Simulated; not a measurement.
# Gradients around a point defect in CdSe with hydrogen replacing Se

Defect: hydrogen replacing Se, cell charge +1, 32 atoms; a supercell of CdSe (wurtzite type, P6_3mc) built from a COD entry, with the ions relaxed around the defect (PBE).

Space group P3m1 (No. 156); a = 8.6000, c = 14.0400 Å, γ = 120.00°.

| site | Wyckoff | site symmetry | x | y | z |
| --- | --- | --- | --- | --- | --- |
| Cd1 | 1a | 3m. | 0.0000 | 0.0000 | 0.0103 |
| Cd2 | 1a | 3m. | 0.0000 | 0.0000 | 0.5076 |
| Cd3 | 3d | .m. | 0.9913 | 0.4956 | 0.0014 |
| Cd4 | 3d | .m. | 0.0062 | 0.5031 | 0.4997 |
| Cd9 | 3d | .m. | 0.1607 | 0.8393 | 0.2465 |
| Cd10 | 3d | .m. | 0.1662 | 0.8338 | 0.7572 |
| Cd15 | 1c | 3m. | 0.6667 | 0.3333 | 0.2601 |
| Cd16 | 1c | 3m. | 0.6667 | 0.3333 | 0.7404 |
| H | 1a | 3m. | 0.0000 | 0.0000 | 0.1963 |
| Se18 | 1a | 3m. | 0.0000 | 0.0000 | 0.6940 |
| Se19 | 3d | .m. | 0.9961 | 0.4980 | 0.1897 |
| Se20 | 3d | .m. | 0.0065 | 0.5033 | 0.6888 |
| Se25 | 3d | .m. | 0.1632 | 0.8368 | 0.4336 |
| Se26 | 3d | .m. | 0.1653 | 0.8347 | 0.9479 |
| Se31 | 1c | 3m. | 0.6667 | 0.3333 | 0.4460 |
| Se32 | 1c | 3m. | 0.6667 | 0.3333 | 0.9308 |

One atom of each set is listed.

Level of theory: DFT, PBE, plane waves and PAW, scalar-relativistic, 420 eV cutoff, Γ-centred 3×3×2 k-points, Fermi–Dirac smearing 0.01 eV, cell charge +1.

Conventions: |V_zz| ≥ |V_yy| ≥ |V_xx|, η = (V_xx − V_yy)/V_zz, C_Q = eQV_zz/h.

Moments used: Q(2H) = 2.858 mb. A dash for C_Q marks nuclei without such a moment.

The last gradient column comes from a run on the pure host: its own cell of 4 atoms at the same lattice, PBE, 9×9×5 k-points, ions relaxed with PBE. Small differences can come from the two k-meshes.

(1) What gradients do the nuclei at and around the defect feel?

Results:

(1) The run is not spin-polarised.

```
site  atoms alike  distance (Å)  to the next image (Å)  V_zz (10²¹ V/m²)     η  C_Q (MHz)  V_zz (η) in the pure host
   H            1          0.00                   8.60            -0.024  0.00     -0.002             Se 0.29 (0.00)
 Cd9            3          2.50                   6.67             11.27  0.15          –               0.079 (0.00)
 Cd1            1          2.61                   8.99             15.04  0.00          –               0.079 (0.00)
Se25            3          4.13                   7.40              6.95  0.09          –                0.29 (0.00)
Se26            3          4.27                   7.45              6.55  0.40          –                0.29 (0.00)
Se19            3          4.30                   4.30              9.63  0.09          –                0.29 (0.00)
 Cd2            1          4.37                   9.65             -2.34  0.00          –               0.079 (0.00)
Cd15            1          5.05                   5.05             -2.96  0.00          –               0.079 (0.00)
 Cd3            3          5.10                   5.10             -2.16  0.82          –               0.079 (0.00)
Cd16            1          8.10                   8.10              3.55  0.00          –               0.079 (0.00)
Se20            3          8.14                   8.14              2.30  0.03          –                0.29 (0.00)
```

The nearest sites are listed, then the nearest (where missing) and the farthest of each element: 11 of 16 sites, with |V_zz| up to 2.74 on the others.

Against the pure host, among the host's own atoms, the gradient tensor moves most on Cd1 at 2.61 Å, by 14.96 along its most changed direction (V_zz from 0.079 to 15.04); on Se20, the farthest listed (8.14 Å), it moves by 2.05. On Cd9, Se26, Se19 and Cd3 the largest value lies along another axis than in the host, so the two V_zz can't be compared directly. On Cd2 and Cd15 the defect's part outweighs the host's, and V_zz turns sign along the same axis.

The impurity has 4 Cd at 2.50–2.61 Å.

The defect repeats with the cell of 32 atoms, so it feels its images. Se19, Cd15, Cd3, Cd16 and Se20 lie about as near to a second image as to the first, so V_zz and η there (zeros too) aren't those beside a lone defect. The relaxation keeps the site symmetry 3m of the start, so the impurity can move only along its axis; a start off the site could end lower. A uniform background compensates the cell's charge. Without spin–orbit coupling (the program notes it for Cd) the gradients can shift by some per cent, and by up to a factor of two as the program warns. With a gap of 0.9 eV on this mesh, small gradients can still move by 0.1 × 10²¹ V/m² or more as the k-mesh gets denser.

Cost: of two timed runs behind this (inputs of 4 to 32 atoms), the shorter needed 80 s of wall time and the longer 3.2 min, on 1 to 4 threads of Arm Neoverse N1 or Intel Xeon at 2.6 GHz (Ice Lake). Launch command of the longer: `dft run input.yaml --threads 4 --pin off --max-ram 8192MiB --backend cpu --events-out ev --progress --plain --runs-dir out`. The machines were shared, and the program was a development build.
